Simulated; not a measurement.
# CsCdF3: checking dH/dP = V

Theory: DFT PBEsol, scalar-relativistic, plane waves, PAW. (420 eV cutoff, 6×6×6 k-mesh, Gaussian smearing of 0.02 eV, no spin polarisation)

Starting point, cell and atoms relaxed:

```
Cs Cd F
1.0
     4.46248    0.00000    0.00000
     0.00000    4.46248    0.00000
     0.00000    0.00000    4.46248
Cs Cd F
1 1 3
Direct
  0.00000 0.00000 0.00000
  0.50000 0.50000 0.50000
  0.00000 0.50000 0.50000
  0.50000 0.00000 0.50000
  0.50000 0.50000 0.00000
```

Cell and atoms were relaxed at each target pressure within the start's symmetry (Pm-3m), at zero temperature; other phases can be more stable under pressure. H = E + PV with P the target; E is the free energy at the smearing used, whose derivative the pressure is, per atom and counted from zero pressure.

Spin-orbit coupling is left out, which matters for the bands and energies of heavy elements.

| P (GPa) | V (Å³/atom) | E − E0 (meV) | H − H0 (meV) |
| --- | --- | --- | --- |
| 0 | 17.773 | 0.0 | 0.0 |
| 1 | 17.490 | 0.8 | 110.0 |
| 4 | 16.801 | 11.3 | 430.8 |
| 12 | 15.493 | 74.3 | 1234.6 |
| 25 | 14.166 | 223.1 | 2433.6 |
| 50 | 12.635 | 569.8 | 4512.9 |
| 90 | 11.235 | 1165.7 | 7476.7 |

Question: Thermodynamics gives dH/dP = V along a relaxed path. Integrate V over P by the trapezoid rule and compare with the computed enthalpies.

Answer: With 1 eV/Å³ = 160.22 GPa, each step adds the mean volume times ΔP / 160.22:
```csv
P (GPa),∫V dP (meV),H − H0 (meV),difference (meV)
1,110.0,110.0,0.1
4,431.1,430.8,0.3
12,1237.3,1234.6,2.7
25,2440.6,2433.6,7.0
50,4531.6,4512.9,18.7
90,7511.3,7476.7,34.7
```

V(P) curves upward, so the trapezoid rule runs high; integrating a smooth curve through the same points puts that excess at about 34.1 meV at 90 GPa, against the 34.7 meV found.

Question: At 90 GPa, how much of the enthalpy change is stored energy and how much is the PV term?

Answer: E rises by 1166 meV/atom and PV is 90 × 11.235 / 160.22 = 6311 meV/atom, so PV makes 84 % of ΔH. So between rival structures at high pressure a small difference in volume can outweigh the difference in energy: 1 % of this volume is worth 63.1 meV/atom at this pressure.

Question: What bulk modulus do the lowest pressures give?

Answer: From the pressures that the runs reached, -0.97 GPa (18.051 Å³) and 1.00 GPa (17.490 Å³), B = −ΔP/Δln V = 1.97 / 0.0316 = 62 GPa, a mean over that range.

Question: The gap is 3.197 eV at -0.97 GPa and 3.256 eV at 1.00 GPa. What pressure coefficient and volume deformation potential follow?

Answer: dE_g/dP = 30.1 meV/GPa, and a_V = dE_g/d ln V = −B dE_g/dP = -1.87 eV. If the edges move to other points of the zone within the range, this is a mean of two slopes. Gaps are Kohn–Sham gaps over the whole zone.

Symmetry holds off the tilts and polar distortions that many cubic perovskites undergo.

Timing: 16 of the runs behind this (inputs of 5 atoms) took 6 to 19 s of wall time each (median 9 s), on 1 to 2 threads of AMD EPYC 7R43 (Zen 3) or Intel Xeon Platinum 8488C (Sapphire Rapids). Of these: PBEsol cell relaxation, 6 s on 2 threads. Launch command of the longest: `dft run input.yaml --threads 1 --pin off --max-ram 2560MiB --backend cpu --events-out ev --progress --plain --runs-dir out`. The hosts were shared with other jobs. The program was a development build.
